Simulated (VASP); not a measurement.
# ZrS₂: convergence, relaxation of the atoms

ZrS₂, P1 (no. 1), 3 atoms in the cell. MS2; PAW potentials Zr_sv, S (PBE set). VASP 6.6.1.

Wanted: energy within 2 meV/atom; shortest distances from each atom, periodic images included within 0.005 Å.

What the run is for: geometry.

Caution: the series after EDIFF ran at its loose choice, so their scatter is partly unfinished convergence.

POSCAR:
```
ZrS2
1.0
    3.6913825498      0.0000000000      0.0000000000
   -1.8456912749      3.1968310632      0.0000000000
    0.0000000000      0.0000000000      6.0410770100
Zr S
1 2
Direct
    0.0047420000      0.0035690000      0.0095160000
    0.3401720000      0.6703420000      0.2295120000
    0.6623060000      0.3201890000      0.7721320000
```

The series start from Plane-wave cutoff (eV): 340; k-point mesh: 4 × 4 × 3; Ionic threshold (EDIFFG): -0.01; Electronic threshold (eV): 1e-6; Precision mode (PREC): Accurate; Relaxation algorithm: IBRION=2; Electronic steps between moves: NELMIN=4 ALGO=Normal. Each series keeps the choices made before it, and each single choice may use up half of a tolerance.

## Plane-wave cutoff (eV)

| Plane-wave cutoff (eV) | Energy less reference (meV/atom) | Shortest distances from each atom, periodic images included, largest deviation (Å) | Time (s) |
|---|---|---|---|
| 230 | 16.3 | 0.0071 | 57 |
| 260 | 3.6 | 0.0018 | 54 |
| 300 | 0.1 | 0.0016 | 53 |
| 340 | 0.5 | 0.0009 | 60 |
| 420 | 1.0 | 0.0002 | 102 |
| 520 (reference) | 0.0 | 0.0000 | 114 |

Chosen: 300, the loosest value from which every tighter one stays within half of the tolerance.

## k-point mesh

| k-point mesh | Energy less reference (meV/atom) | Shortest distances from each atom, periodic images included, largest deviation (Å) | Time (s) |
|---|---|---|---|
| 2 × 2 × 2 | 229.3 | 0.3024 | 60 |
| 3 × 3 × 2 | 45.9 | 0.0611 | 79 |
| 4 × 4 × 3 | 17.6 | 0.0031 | 53 |
| 6 × 6 × 3 | 1.4 | 0.0006 | 75 |
| 7 × 7 × 4 (reference) | 0.0 | 0.0000 | 104 |

Chosen: 7 × 7 × 4; the next looser run is off by more than half of the tolerance, so convergence isn't shown beyond this value.

## Ionic threshold (EDIFFG)

| Ionic threshold (EDIFFG) | Energy less reference (meV/atom) | Shortest distances from each atom, periodic images included, largest deviation (Å) | SCF iterations |
|---|---|---|---|
| -0.1 | 0.3 | 0.0160 | 67 |
| -0.05 | 0.1 | 0.0115 | 80 |
| -0.02 | 0.0 | 0.0031 | 96 |
| -0.01 | 0.0 | 0.0014 | 104 |
| -0.005 | 0.0 | 0.0004 | 108 |
| -0.002 (reference) | 0.0 | 0.0000 | 116 |

Chosen: -0.01.

## Electronic threshold (eV)

| Electronic threshold (eV) | Energy less reference (meV/atom) | Shortest distances from each atom, periodic images included, largest deviation (Å) | SCF iterations | Time (s) |
|---|---|---|---|---|
| 0.0001 | 0.0 | 0.0023 | 79 | 89 |
| 1e-5 | 0.0 | 0.0004 | 83 | 87 |
| 1e-6 | 0.0 | 0.0014 | 104 | 104 |
| 1e-7 (reference) | 0.0 | 0.0000 | 113 | 106 |

Chosen: 0.0001.

## Precision mode (PREC)

| Precision mode (PREC) | Energy less reference (meV/atom) | Shortest distances from each atom, periodic images included, largest deviation (Å) | SCF iterations | Time (s) |
|---|---|---|---|---|
| Normal | 0.0 | 0.0019 | 75 | 45 |
| Accurate (reference) | 0.0 | 0.0000 | 79 | 89 |

Chosen: Normal.

## Relaxation algorithm

| Relaxation algorithm | Energy less reference (meV/atom) | Shortest distances from each atom, periodic images included, largest deviation (Å) | SCF iterations | Time (s) |
|---|---|---|---|---|
| IBRION=2 | 0.0 | 0.0000 | 75 | 45 |
| IBRION=2 POTIM=0.2 | 0.0 | 0.0003 | 83 | 50 |
| IBRION=2 POTIM=0.8 | 0.0 | 0.0016 | 74 | 47 |
| IBRION=1 | 0.0 | 0.0006 | 53 | 30 |
| IBRION=1 POTIM=0.2 | 0.0 | 0.0008 | 71 | 41 |
| IBRION=1 POTIM=0.3 NFREE=6 | 0.0 | 0.0004 | 59 | 34 |
| IBRION=3 POTIM=0.2 SMASS=0.4 | 0.0 | 0.0020 | 120 | 74 |
| IBRION=3 POTIM=0.3 | 0.0 | 0.0024 | 84 | 50 |

Chosen: IBRION=1, the fastest of those that stay within half of the tolerance.

## Electronic steps between moves

| Electronic steps between moves | Energy less reference (meV/atom) | Shortest distances from each atom, periodic images included, largest deviation (Å) | SCF iterations | Time (s) |
|---|---|---|---|---|
| NELMIN=4 ALGO=Normal | 0.0 | 0.0000 | 53 | 30 |
| ALGO=Normal | 0.0 | 0.0020 | 51 | 29 |
| NELMIN=4 MAXMIX=40 ALGO=Normal | 0.0 | 0.0015 | 69 | 39 |
| NELMIN=4 ALGO=Fast | 0.0 | 0.0012 | 71 | 43 |
| NELMIN=4 MAXMIX=40 ALGO=Fast | 0.0 | 0.0009 | 80 | 49 |

Chosen: NELMIN=4 ALGO=Normal; no other choice that stays within half of the tolerance saves 30 % of the time.

## All choices together

| Input | Energy less reference (meV/atom) | Shortest distances from each atom, periodic images included, largest deviation (Å) |
|---|---|---|
| the program's defaults (naive) | 22.1 | 0.0219 |
| chosen settings | 0.1 | 0.0017 |
| reference settings throughout | 0.0 | 0.0000 |

The chosen settings stay within the tolerance of the reference run, but the reference itself isn't shown to be converged in: k-point mesh.

## The input

INCAR:
```
ALGO = Normal ; EDIFF = 1E-4
EDIFFG = -0.01 ; EFERMI = MIDGAP
ENCUT = 300 ; GGA_COMPAT = False
IBRION = 1 ; ISIF = 2
ISMEAR = 0 ; KPAR = 8
LASPH = True ; LCHARG = False
LMIXTAU = True ; LREAL = False
LWAVE = False ; METAGGA = MS2
NELM = 120 ; NELMIN = 4
NSW = 120 ; PREC = Normal
SIGMA = 0.03
```

KPOINTS:
```
Automatic mesh
0
Gamma
  7 7 4
  0 0 0
```

Commands:
```
cat potpaw_PBE.64/Zr_sv/POTCAR potpaw_PBE.64/S/POTCAR > POTCAR
mpirun -np 8 vasp_std > vasp.out
```

The chosen input took VASP 6.6.1 30 s on 8 cores (Intel Xeon 6975P-C (Granite Rapids)), a shared host.

## An input that fails: too few ionic steps

It ends without the result that was asked for.

Changes against the starting input:
```
- NSW = 120
- NELM = 120
+ NSW = 3
+ NELM = 89
```
